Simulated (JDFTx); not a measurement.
## RbAu under changes of volume

One of the cells (34.410 Å³/atom); the others are scaled copies at fixed shape and fractional positions:

```
Au Rb
1.0
     4.09800    0.00000    0.00000
     0.00000    4.09800    0.00000
     0.00000    0.00000    4.09800
Au Rb
1 1
Direct
  0.00000 0.00000 0.00000
  0.50000 0.50000 0.50000
```

| Property | Result |
| --- | --- |
| Program | JDFTx 1.7.0 (patched build) |
| Functional | LDA |
| Potentials or basis | PseudoDojo-SR-LDA-0.4.1-standard with smoothed tails |
| Cutoff | 871 eV |
| Density cutoff | 6966 eV |
| k mesh | 7 × 7 × 7 |
| Occupations | fermi-dirac, width 0.05 eV |
| Spin | no spin polarisation |

```tsv
volume (Å³/atom)	energy over the lowest point (meV/atom)	pressure (GPa)	gap on the mesh (eV)
32.345	0.00	-2.0	1.00
33.034	7.41	-2.3	1.01
33.722	?	?	?
34.410	25.37	-2.7	1.04
35.098	35.62	-2.9	1.05
35.786	46.65	-3.1	1.06
36.475	58.27	-3.2	1.07
```

What does the run at 33.722 Å³/atom give?

Energy over the lowest point 15.89 meV/atom; pressure -2.5 GPa; gap on the mesh 1.02 eV.

Worked out: A Birch-Murnaghan fit of order 3 (a polynomial in V^(-2/3)) to the other rows has no minimum within the range. It gives 15.91 meV/atom at 33.722 Å³/atom, against the run's 15.89, and -dE/dV = -2.1 GPa, against -2.5. A straight line through the other rows of the gap, of slope 0.598 eV per unit of ln V, gives 1.02 eV, against the run's 1.02.

Energies are extrapolated to zero smearing.

Caveats: spin-orbit coupling is left out, which moves the levels of the heavy elements; an odd mesh through Γ misses points on the zone boundary, where band edges often lie; the cutoff is short for these files and lowers the pressure by up to 1 GPa (some runs).

Time and hardware: 7 timed runs behind this (LDA equation of state; inputs of 2 atoms) took 60 s to 2 min of wall time each (median 64 s), on one thread of Arm Neoverse V1. Launch command: `jdftx -c 1 -i RbAu.in -o RbAu.out`. The hosts were shared with other jobs, which can slow a run.
